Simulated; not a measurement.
This script for a displacement scan with seeded SCF runs of RaF₂, space group Fm-3m with the program, Python API holds a mistake.

Script `walk_raf2.py`:
```python
"""Move one atom of RaF2 step by step, each SCF seeded by the last."""

import dft as az
from ase import Atoms
import numpy as np
import pandas as pd

atoms = Atoms(
    ["Ra", "F", "F"],
    scaled_positions=[
        (0.0, 0.0, 0.0),
        (0.25, 0.25, 0.25),
        (0.75, 0.75, 0.75),
    ],
    cell=[
        (0.0, 3.184, 3.184),
        (3.184, 0.0, 3.184),
        (3.184, 3.184, 0.0),
    ],
    pbc=True,
)
raf2 = az.Crystal.from_ase(atoms)

start = np.array(raf2.resolved().sites[0].position)
previous, rows = None, []
for step in range(6):
    target = start + step * 0.005 * np.eye(3)[0]
    job = (
        raf2.move(0, to=target).calculation()
        .functional("PBE")
        .pseudopotentials("paw")
        .basis(650)
        .k_points(4, 4, 4)
        .occupations("fixed")
        .forces()
    )
    session = job.session()
    if previous is not None:
        session.seed_next_step(previous)
    previous = session.plan(retain="density").execute()
    data = previous.report
    shift = float(np.linalg.norm((target - start) @ np.array(data["lattice"]["cell_ang"])))
    rows.append((step, shift, data["lagrangian_ev"], float(np.linalg.norm(data["forces_ev_ang"][0])), data["n_iterations"], data["n_symmetry_ops"]))
rows = [(row[0], row[1], 1000 * (row[2] - rows[0][2]), *row[3:]) for row in rows]
print(pd.DataFrame(rows, columns=["step", "moved A", "dE meV", "force on it eV/A", "iterations", "symmetry operations"]).round(4).to_string(index=False))
```

Running `python walk_raf2.py` prints:
```text
Traceback (most recent call last):
  File "walk_raf2.py", line 33, in <module>
    .k_points(4, 4, 4)
     ^^^^^^^^
AttributeError: 'Calculation' object has no attribute 'k_points'. Did you mean: 'kpoints'?
```

What is wrong, and how is it mended?

The fault: the chain has no step of that name. The correction:

```diff
--- before
+++ after
@@ -32,3 +32,3 @@
         .basis(650)
-        .k_points(4, 4, 4)
+        .kpoints(4, 4, 4)
         .occupations("fixed")
```

The mended script runs so:

`python walk_raf2.py` gives:
```text
 step  moved A  dE meV  force on it eV/A  iterations  symmetry operations
    0   0.0000  0.0000            0.0000           9                   48
    1   0.0225  0.8533            0.0759           6                    4
    2   0.0450  3.4188            0.1522           6                    4
    3   0.0675  7.7126            0.2295           6                    4
    4   0.0901 13.7617            0.3082           6                    4
    5   0.1126 21.6039            0.3889           6                    4
```

Reading the output:
- The k-point mesh is coarse, and energy and stress weren't tested for convergence.
- Spin-orbit coupling, which matters for elements this heavy, is left out.
- The structure is a deposited one; some such entries were measured under pressure or heat, so a shift against it needn't be the functional's error alone.
- The first step keeps the crystal's symmetry; the moved atom lowers it.
- It ran for 23 s on 1 thread of Arm Neoverse V1, with other jobs on the host, peak memory 0.54 GiB.

(Lines on the test bed's own set-up are left out of the output.)
